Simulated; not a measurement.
# YN (Fm-3m): a series of runs

The runs below take YN through single point, with PBE.

Program: an electronic-structure code. These are calculated values, not measurements. Logs are shortened: lines on timing, memory, paths and dates and some standing lists are left out, and cuts for length are marked.

### 1 The crystal as given

It takes space group Fm-3m (No. 225, cubic). The conventional cell has a = 4.877 Å, b = 4.877 Å, c = 4.877 Å, α = 90.00°, β = 90.00°, γ = 90.00°. Y (site symmetry m-3m) has 6 N at 2.44 Å as nearest neighbours. N (site symmetry m-3m) has 6 Y at 2.44 Å as nearest neighbours.

### 2 Single point, PBE

input.yaml reads:

```yaml
crystal:
  lattice:
    - [0.0, 2.4385, 2.4385]
    - [2.4385, 0.0, 2.4385]
    - [2.4385, 2.4385, 0.0]
  atoms:
    - { symbol: "Y", position: [0.0, 0.0, 0.0] }
    - { symbol: "N", position: [0.5, 0.5, 0.5] }
hamiltonian:
  xc: pbe
  pseudopotentials: { kind: paw }
kpoints:
  mp_grid: { grid: [9, 9, 9] }
scf:
  occupations: { method: gaussian, width: 0.023 }
output:
  forces: true
  stress: true
  eigenvalues: true
```

Potentials or basis: built-in PAW.

Command:

```console
$ dft run input.yaml --threads 2 --pin off --max-ram 5632MiB --backend cpu --events-out ev --progress --plain --runs-dir out
```

What it wrote:

```text
Warning: RAYON_NUM_THREADS=2 ignored (pool sized by the plan → 2); use --threads N
Engine: dft, aarch64-unknown-linux-gnu
Pseudopotentials: kind: paw
Pseudopotential: Y, paw, valence charge 11, recommended cutoff 420 eV (normal), Y.paw
Pseudopotential: N, paw, valence charge 5, recommended cutoff 420 eV (normal), N.paw
Functional definition: PBE
  parameter kappa = 0.804
  parameter beta = 0.06672455060314922
  exchange = pbe_x(kappa = kappa, mu = beta*pi^2/3)
  correlation = pbe_c(beta = beta)
Crystal: 2 atoms, lattice volume = 29.000 Å³
Basis set: ecut = 420 eV, 537 PW (Γ), exchange–correlation on 48×48×48 points (8 copies of the dense FFT grid, shifted against one another)
Bands: 12, of which v1, the nominal top of the filled ones, is band 8 counted from 1 (7 counted from 0)
Symmetry: 48 space group operations
Space group: Fm-3m (ITA 225), of the structure as read, at distance tolerance 3.1e-5 Å
k-points: 35 of 729
Non-local potential: Y, projectors of the file, l = 0: 3, l = 1: 2, l = 2: 2, l = 3: 1
Non-local potential: N, projectors of the file, l = 0: 2, l = 1: 2, l = 2: 1
PAW form: soft (Blöchl's): semilocal exchange-correlation on the pseudo side does not see the compensation charge
PAW one-centre angular grid: Y, 590 points (default); XC on 64 Gauss nodes
PAW one-centre angular grid: N, 110 points (default); XC on 64 Gauss nodes
Initial density: superposition of atomic densities (neutral atoms: chi_scale 0, normalization atom), corrected by the library's trained network
Initial wavefunctions: pseudopotential atomic-orbital guess
Functional: x = pbe(κ = 0.804, μ = 0.2195149727645171), c = pbe(β = 0.06672455060314922)
SCF iter   1: F=—  HF=-4236.075291 eV  |F-HF|=—  |Δ(HF+E_count)|=         —  Δρ=4.69e-4  dr2=5.03e-5  ethr=1.77e-3  ⟨swp⟩=5.9  Hψ=2252  notcnv=0
preconditioner: auto → none  [insulator: Δε(μ)=0.240 eV  Ē_g=17.026 eV  σ=0.023 eV  W_gap=1.00  n_scr=8 (ndim 8)  ℏωp=25.8 eV  f_vac=0.000  D(μ)=0.00/eV (n_scr^D=0)  ε∞_Penn≈3.3]
SCF iter   2: F=—  HF=-4236.075211 eV  |F-HF|=—  |Δ(HF+E_count)|=   8.00e-5  Δρ=2.10e-4  dr2=3.81e-6  ethr=3.14e-7  ⟨swp⟩=2.9  Hψ=1073  notcnv=0
SCF iter   3: F=—  HF=-4236.075223 eV  |F-HF|=—  |Δ(HF+E_count)|=   1.19e-5  Δρ=1.15e-4  dr2=9.36e-7  ethr=2.38e-8  ⟨swp⟩=2.1  Hψ=661  notcnv=0
iter 4 did not close the SCF: its close was put off for the readings that it lacked (scf_convergence_deferred on its scf_iter line)
SCF iter   4: F=-4236.075230 eV  HF=-4236.075230 eV  |F-HF|=2.67e-8  |Δ(HF+E_count)|=   6.53e-6  Δρ=1.18e-5  dr2=3.37e-8  ethr=5.85e-9  ⟨swp⟩=2.0  Hψ=665  notcnv=0
iter 5 did not close the SCF: its close was put off for the readings that it lacked (scf_convergence_deferred on its scf_iter line)
SCF iter   5: F=-4236.075230 eV  HF=-4236.075230 eV  |F-HF|=2.45e-9  |Δ(HF+E_count)|=   1.14e-8  Δρ=3.78e-6  dr2=3.17e-9  ethr=2.11e-10  ⟨swp⟩=2.5  Hψ=681  notcnv=0
SCF iter   6: F=-4236.075230 eV  HF=-4236.075230 eV  |F-HF|=3.46e-11  |Δ(HF+E_count)|=  8.04e-10  Δρ=5.72e-7  dr2=5.79e-11  ethr=1.98e-11  ⟨swp⟩=1.3  Hψ=1270  notcnv=0
SCF 1 converged in 6 iterations: F = -4236.075230 eV  dr2 = 5.79e-11
SCF converged after 6 iterations
Free energy (F): -4236.075230 eV
Harris-Foulkes:  -4236.075230 eV  (|F-HF|=3.46e-11)
Internal energy: -4236.075230 eV  (E = F + TS)
E sigma→0 (E₀):  -4236.075230 eV
Fermi energy:    12.192418 eV
--- Per-component energies (eV) ---
  E_band       = -48.129018
  E_kinetic    = 437.858186
  E_local      = -600.775322  (includes V_loc(G=0)·N_el)
  E_nonlocal   = 94.796818
  E_hartree    = 185.238148
  E_xc         = -235.850087
  E_vxc        = -278.678860  (∫ρ·V_xc dr)
  E_paw        = -2952.172769  (= ΣΔE_a)
  E_vpaw       = -71.806377  (= ΣTr[D̂ρ^β])
  E_aug_tail   = 0.000095  (compensation charges beyond the density's cutoff)
  E_ewald      = -1165.170300
  E_smearing   = -0.000000  (= −TS)
  E_closure    = 0.000000  (closes the sum)
  Σ components = -4236.075230   (vs F -4236.075230, Δ=0.00e0)
--- Forces (eV/Å), atoms counted from 1 ---
  atom   1  Y     -0.00000000     0.00000000     0.00000000
  atom   2  N      0.00000000    -0.00000000     0.00000000
  max |Σ_I F_I| component: 8.45e-30 eV/Å
--- Stress (GPa, compression-positive) ---
        2.959651       0.000000       0.000000
        0.000000       2.959651       0.000000
       -0.000000      -0.000000       2.959651
  P = ⅓ Tr σ = 2.9597 GPa (29.597 kbar)
--- Band table (eV; the first three rows and the last of 35) ---
  k-point 0: bands = ["-28.6922", "-8.3399", "-8.3399", "-8.3399", "-0.8334", "12.0741", "12.0741", "12.0741", "15.2288", "15.2288", "15.2288", "16.3117"]
  k-point 1: bands = ["-28.6779", "-8.4957", "-8.3500", "-8.3500", "-0.6186", "11.3279", "11.6614", "11.6614", "15.3220", "15.5313", "15.5313", "17.0062"]
  k-point 2: bands = ["-28.6414", "-8.8614", "-8.3755", "-8.3755", "-0.0917", "9.9718", "10.8794", "10.8794", "15.6241", "16.3235", "16.3235", "18.3724"]
  k-point 34: bands = ["-28.5312", "-9.0422", "-8.8894", "-8.7046", "0.1089", "9.8110", "10.4720", "10.5746", "15.5811", "16.7436", "19.4879", "19.8992"]
```

Run time: 0.46 s. Hardware: 2 threads of Arm Neoverse V2, shared host; peak memory 0.27 GiB.

What came out:

- Free energy: -4236.0752 eV
- Pressure: 3.0 GPa
- Band gap on the k mesh: 0.24 eV, indirect (least direct gap 0.64 eV)

Levels at points of the mesh, in eV from the valence-band top:
| k point | band 6 | band 7 | band 8 | band 9 | band 10 | band 11 |
| --- | --- | --- | --- | --- | --- | --- |
| (0.00, 0.00, 0.00) | 0.00 | 0.00 | 0.00 | 3.15 | 3.15 | 3.15 |

Caveat: odd divisions of the mesh miss points on the zone boundary, where band edges often lie, so the gap on the mesh can be too wide.

### 3 Single point, PBE

Edit input.yaml of step 2 so:

```diff
@@ -14,3 +14,3 @@
 scf:
-  occupations: { method: gaussian, width: 0.023 }
+  occupations: { method: gaussian, width: 0.024 }
 output:
```

Potentials or basis: built-in PAW.

Command:

```console
$ dft run input.yaml --threads 2 --pin off --max-ram 5632MiB --backend cpu --events-out ev --progress --plain --runs-dir out
```

Wall time 0.46 s (2 threads of Arm Neoverse V2, shared host); peak memory 0.27 GiB.

It converged, with:

- Free energy: -4236.0752 eV
- Pressure: 3.0 GPa
- Band gap on the k mesh: 0.24 eV, indirect (least direct gap 0.64 eV)

Levels at points of the mesh, in eV from the valence-band top:
```tsv
k point	band 4	band 5	band 6	band 7	band 8	band 9	band 10	band 11	band 12
(0.00, 0.00, 0.00)	-20.41	-12.91	0.00	0.00	0.00	3.15	3.15	3.15	4.24
```

Caveat: odd divisions of the mesh miss points on the zone boundary, where band edges often lie, so the gap on the mesh can be too wide. A hybrid or GW would open this gap; PBE tends to underestimate it.

### 4 Single point, PBE

Edit input.yaml of step 3 so:

```diff
@@ -14,3 +14,3 @@
 scf:
-  occupations: { method: gaussian, width: 0.024 }
+  occupations: { method: gaussian, width: 0.025 }
 output:
```

Potentials or basis: built-in PAW.

Command:

```console
$ dft run input.yaml --threads 2 --pin off --max-ram 5632MiB --backend cpu --events-out ev --progress --plain --runs-dir out
```

What it wrote:

```text
Warning: RAYON_NUM_THREADS=2 ignored (pool sized by the plan → 2); use --threads N
[... 9 set-up lines as earlier in the session ...]
Crystal: 2 atoms, lattice volume = 29.000 Å³
Basis set: ecut = 420 eV, 537 PW (Γ), exchange–correlation on 48×48×48 points (8 copies of the dense FFT grid, shifted against one another)
Bands: 12, of which v1, the nominal top of the filled ones, is band 8 counted from 1 (7 counted from 0)
[... 2 set-up lines as earlier in the session ...]
k-points: 35 of 729
[... 8 set-up lines as earlier in the session ...]
SCF iter   1: F=—  HF=-4236.075290 eV  |F-HF|=—  |Δ(HF+E_count)|=         —  Δρ=4.69e-4  dr2=5.03e-5  ethr=1.77e-3  ⟨swp⟩=5.8  Hψ=2242  notcnv=0
preconditioner: auto → none  [insulator: Δε(μ)=0.240 eV  Ē_g=17.026 eV  σ=0.025 eV  W_gap=1.00  n_scr=8 (ndim 8)  ℏωp=25.8 eV  f_vac=0.000  D(μ)=0.00/eV (n_scr^D=0)  ε∞_Penn≈3.3]
SCF iter   2: F=—  HF=-4236.075211 eV  |F-HF|=—  |Δ(HF+E_count)|=   7.87e-5  Δρ=2.10e-4  dr2=3.80e-6  ethr=3.14e-7  ⟨swp⟩=2.9  Hψ=1070  notcnv=0
SCF iter   3: F=—  HF=-4236.075223 eV  |F-HF|=—  |Δ(HF+E_count)|=   1.19e-5  Δρ=1.15e-4  dr2=9.35e-7  ethr=2.37e-8  ⟨swp⟩=2.1  Hψ=666  notcnv=0
iter 4 did not close the SCF: its close was put off for the readings that it lacked (scf_convergence_deferred on its scf_iter line)
SCF iter   4: F=-4236.075230 eV  HF=-4236.075230 eV  |F-HF|=2.66e-8  |Δ(HF+E_count)|=   6.52e-6  Δρ=1.17e-5  dr2=3.36e-8  ethr=5.84e-9  ⟨swp⟩=2.0  Hψ=665  notcnv=0
iter 5 did not close the SCF: its close was put off for the readings that it lacked (scf_convergence_deferred on its scf_iter line)
SCF iter   5: F=-4236.075230 eV  HF=-4236.075230 eV  |F-HF|=2.32e-9  |Δ(HF+E_count)|=   1.09e-8  Δρ=3.68e-6  dr2=3.01e-9  ethr=2.10e-10  ⟨swp⟩=2.4  Hψ=670  notcnv=0
SCF iter   6: F=-4236.075230 eV  HF=-4236.075230 eV  |F-HF|=3.37e-11  |Δ(HF+E_count)|=  7.50e-10  Δρ=5.76e-7  dr2=5.87e-11  ethr=1.88e-11  ⟨swp⟩=1.3  Hψ=1272  notcnv=0
SCF 1 converged in 6 iterations: F = -4236.075230 eV  dr2 = 5.87e-11
SCF converged after 6 iterations
Free energy (F): -4236.075230 eV
Harris-Foulkes:  -4236.075230 eV  (|F-HF|=3.37e-11)
Internal energy: -4236.075230 eV  (E = F + TS)
E sigma→0 (E₀):  -4236.075230 eV
Fermi energy:    12.192283 eV
--- Per-component energies (eV) ---
  E_band       = -48.129017
  E_kinetic    = 437.858186
  E_local      = -600.775321  (includes V_loc(G=0)·N_el)
  E_nonlocal   = 94.796818
  E_hartree    = 185.238148
  E_xc         = -235.850087
  E_vxc        = -278.678859  (∫ρ·V_xc dr)
  E_paw        = -2952.172769  (= ΣΔE_a)
  E_vpaw       = -71.806377  (= ΣTr[D̂ρ^β])
  E_aug_tail   = 0.000095  (compensation charges beyond the density's cutoff)
  E_ewald      = -1165.170300
  E_smearing   = -0.000000  (= −TS)
  E_closure    = 0.000000  (closes the sum)
  Σ components = -4236.075230   (vs F -4236.075230, Δ=0.00e0)
--- Forces (eV/Å), atoms counted from 1 ---
  atom   1  Y     -0.00000000     0.00000000     0.00000000
  atom   2  N      0.00000000    -0.00000000    -0.00000000
  max |Σ_I F_I| component: 7.89e-30 eV/Å
--- Stress (GPa, compression-positive) ---
        2.959651       0.000000      -0.000000
       -0.000000       2.959651       0.000000
       -0.000000       0.000000       2.959651
  P = ⅓ Tr σ = 2.9597 GPa (29.597 kbar)
--- Band table (eV; the first three rows and the last of 35) ---
  k-point 0: bands = ["-28.6922", "-8.3399", "-8.3399", "-8.3399", "-0.8334", "12.0741", "12.0741", "12.0741", "15.2288", "15.2288", "15.2288", "16.3117"]
  k-point 1: bands = ["-28.6779", "-8.4957", "-8.3500", "-8.3500", "-0.6186", "11.3279", "11.6614", "11.6614", "15.3220", "15.5313", "15.5313", "17.0062"]
  k-point 2: bands = ["-28.6414", "-8.8614", "-8.3755", "-8.3755", "-0.0917", "9.9718", "10.8794", "10.8794", "15.6241", "16.3235", "16.3235", "18.3724"]
  k-point 34: bands = ["-28.5312", "-9.0422", "-8.8894", "-8.7046", "0.1089", "9.8110", "10.4720", "10.5746", "15.5811", "16.7436", "19.4879", "19.8992"]
```

It took 0.46 s on 2 threads of Arm Neoverse V2, shared host; peak memory 0.27 GiB.

Results:

```yaml
Free_energy: -4236.0752 eV
Pressure: 3.0 GPa
Band_gap_on_the_k_mesh: 0.24 eV, indirect (least direct gap 0.64 eV)
```

Caveat: odd divisions of the mesh miss points on the zone boundary, where band edges often lie, so the gap on the mesh can be too wide. As with any semilocal functional, this PBE gap is likely too small.

### 5 Overview

| smearing | gap on the mesh (eV) | pressure (GPa) |
| --- | --- | --- |
| gaussian 0.023 eV | 0.24 | 3.0 |
| gaussian 0.024 eV | 0.24 | 3.0 |
| gaussian 0.025 eV | 0.24 | 3.0 |

Alike in all rows: task single point; level PBE; potentials or basis built-in PAW; no spin polarisation; cell as given; k mesh 9 × 9 × 9; cutoff (eV) 420.

On the cell as given the gap runs from 0.24 eV (PBE) to 0.24 eV (PBE).

Caveats: odd divisions of the mesh miss points on the zone boundary, where band edges often lie, so the gap on the mesh can be too wide.

Absolute energies hang on the potentials; compare differences alone.
